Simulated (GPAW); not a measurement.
Runs of GPAW 26.7.0 on NbB2. It takes space group P6/mmm (No. 191, hexagonal). Conventional cell: a = 3.086 Å, b = 3.086 Å, c = 3.306 Å, α = 90.00°, β = 90.00°, γ = 120.00°. Nb (site symmetry 6/mmm) is surrounded by 12 B at 2.43 Å. B (site symmetry -6m2) is surrounded by 3 B at 1.78 Å. 

```tsv
task	level	cell	k mesh	optimizer	fmax	max steps	convergence	ranks	gap on the mesh (eV)	pressure (GPa)	relaxed volume (Å³/atom)
relaxation of cell and atoms	PBEsol+D3(BJ)	relaxed	7 × 7 × 6	BFGS	0.02 eV/Å	60	density=1e-05 forces=0.0001	-	none	-0.2	(a)
single point	PBEsol	as given	10 × 10 × 8	-	-	-	-	-	none	-0.7	-
relaxation of cell and atoms	PBEsol	relaxed	7 × 7 × 6	BFGS	0.02 eV/Å	60	density=1e-05 forces=0.0001	-	none	0.1	9.07
single point	PBEsol	atoms moved at random, drawn with an rms of 0.05 Å	10 × 10 × 8	-	-	-	-	-	none	-0.1	-
```

Alike in all rows: potentials or basis PAW data sets generated in the run's folder for this functional, pw; no spin polarisation; cutoff (eV) 800; smearing fermi-dirac 0.05 eV.

Question: Estimate the missing entries.

Answer: (a) 8.86.

Caveats: the real-space grid changes only in steps as the cell moves (some runs); pairwise dispersion overbinds metals, which lowers pressure and volume (some runs).

A k mesh can miss the band edges, and the runs leave out spin-orbit coupling on Nb.

A gap of «none» marks a metal or a gap under the smearing width.

Wall times with 3 atoms in the input: PBEsol cell relaxation, 29 s on one thread of Intel Xeon 6975P-C (Granite Rapids); PBEsol+D3(BJ) cell relaxation, 45 s on one thread of Intel Xeon 6975P-C (Granite Rapids); PBEsol single point (2 runs), 40 s to 3.5 min each on one thread of Arm Neoverse V2. Each time covers all that its run computed. The hosts were shared, so the times are rough.
